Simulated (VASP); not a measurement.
Crystal: LaZn.

```
La Zn
1.0
     3.75000    0.00000    0.00000
     0.00000    3.75000    0.00000
     0.00000    0.00000    3.75000
La Zn
1 1
Direct
  0.50000 0.50000 0.50000
  0.00000 0.00000 0.00000
```

Base run:

```yaml
Program: VASP 6.6.1
Functional: PBE
Potentials_or_basis: VASP PAW PBE potentials, release 64 (La, Zn)
Cutoff: 520 eV
k_mesh: 9 × 9 × 9
Occupations: fermi-dirac, width 0.05 eV
Spin: no spin polarisation
```

Its results: band gap on the k mesh none (metal or under the smearing width); pressure 0.7 GPa.

Problem. The run is repeated on the same cell with these changes: functional from PBE to PBEsol; further incar settings from ALGO = Normal; EDIFF = 1e-07; NBANDS = 18 to ALGO = Normal; EDIFF = 1e-06; NBANDS = 18. What comes out?

Solution. Band gap on the k mesh none (metal or under the smearing width); pressure -2.2 GPa.

Caveats: the PAW data sets were made with another functional, which shifts forces and pressure a little (some runs).

Wall time of the runs with 2 atoms in the input: PBEsol single point, 20 s; PBE single point, 21 s. They ran on one MPI rank of Intel Xeon Platinum 8559C (Emerald Rapids). Launch command: `mpirun -np 1 vasp_std > vasp.out`. This isn't a like-for-like benchmark. The hosts were shared with other jobs, which can slow a run.
